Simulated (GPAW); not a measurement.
GaP:

```
CELL_PARAMETERS angstrom
0.00000 2.72525 2.72525
2.72525 0.00000 2.72525
2.72525 2.72525 0.00000
ATOMIC_POSITIONS crystal
Ga 0.00000 0.00000 0.00000
P 0.75000 0.75000 0.75000
```

| Quantity | Value |
| --- | --- |
| Program | GPAW 26.7.0 |
| Task | relaxation of cell and atoms |
| Functional | RPBE |
| Potentials or basis | the program's PAW data sets (release 1.2.1) made for this functional |
| Cutoff | 600 eV |
| Basis | pw |
| k mesh | 8 × 8 × 8 |
| Occupations | fermi-dirac, width 0.05 eV |
| Spin | no spin polarisation |

At the start: pressure 6.7 GPa; volume 20.24 Å³/atom.

**Question.** Where does the relaxation end?

**Answer.** Over 4 steps the energy falls by 31.4 meV/atom and the volume is 21.84 Å³/atom (+7.9 %); space group F-43m (No. 216, to 0.05 Å).

The path:
```csv
step,energy change (eV),largest force (eV/Å),pressure (GPa),volume (Å³)
1,0.0000,0.0000,6.70,40.48
2,-0.0268,0.0000,4.90,41.22
3,-0.0625,0.0000,0.40,43.46
4,-0.0628,0.0000,0.03,43.68
```

Final structure:
```
Ga P
1.0
     0.00000    2.79518    2.79518
     2.79518    0.00000    2.79518
     2.79518    2.79518    0.00000
Ga P
1 1
Direct
  0.00000 0.00000 0.00000
  0.75000 0.75000 0.75000
```

Caveat: the data sets keep Ga 3d, Li 1s and Be 1s frozen, and some such compounds lay over 1.5 % in volume off other programs; the real-space grid changes only in steps as the cell moves.

Timing: the RPBE cell relaxation behind this (2 atoms in its input) took 40 s of wall time on one thread of Arm Neoverse V1. The host was shared with other jobs.
